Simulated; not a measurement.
**Response of YRh to small distortions**

```xyz
2
Lattice="3.4070 0.0000 0.0000 0.0000 3.4070 0.0000 0.0000 0.0000 3.4070" Properties=species:S:1:pos:R:3 pbc="T T T"
Y     1.7035    1.7035    1.7035
Rh    0.0000    0.0000    0.0000
```

Atoms are numbered in the order listed.

The cell is COD entry 2310893, as deposited and not checked against the literature; nothing was relaxed.

Theory: DFT, PBE, all-electron LAPW, scalar-relativistic.

Sampling and basis: a Γ-centred 11×11×11 k mesh, Fermi–Dirac smearing of 0.05 eV, basis error target 1 meV/atom, no spin polarisation.

The unchanged cell is at 2.66 GPa.

In a metal, stresses and small energies carry noise from the k mesh.

x, y and z are the Cartesian axes of the cell as listed; fractional coordinates follow a strain, and an engineering shear is twice the off-diagonal strain component.

With equal xy, yz and zx engineering shear strains of +1 %: energy change under 1 meV/atom; stress change (xx, yy, zz, yz, xz, xy) 0.03, 0.03, 0.03, -0.40, -0.40, -0.40 GPa, compression positive.

With xy engineering shear strain of -4 %: energy change +4 meV/atom; stress change (xx, yy, zz, yz, xz, xy) 0.12, 0.12, 0.20, 0.00, 0.00, 1.64 GPa, compression positive.

Task: With this change (atom 2 (Rh) moved by (0.0000, 0.0000, 0.0800) Å), what becomes of the energy and stress and forces?

Result: Energy change +6 meV/atom; stress change (xx, yy, zz, yz, xz, xy) 0.22, 0.22, 0.08, 0.00, 0.00, 0.00 GPa, compression positive; change of the force on Rh2 (0.000, 0.000, -0.294) eV/Å.

Task: What force constant does this one finite step give for Rh2 along its displacement (all its periodic images move with it)?

Result: k = −ΔF·u/|u|² = 3.68 eV/Å², so the force pulls the atom back.

Timing: 4 timed runs behind this (inputs of 2 atoms) took 20 to 64 s of wall time each, on one thread of Arm Neoverse V1 or Arm Neoverse V2. Launch command: `dft run input.yaml --threads 1 --pin off --max-ram 2048MiB --backend cpu --events-out ev --progress --plain --runs-dir out`. The hosts were shared, so the times are rough. The program was a development build.
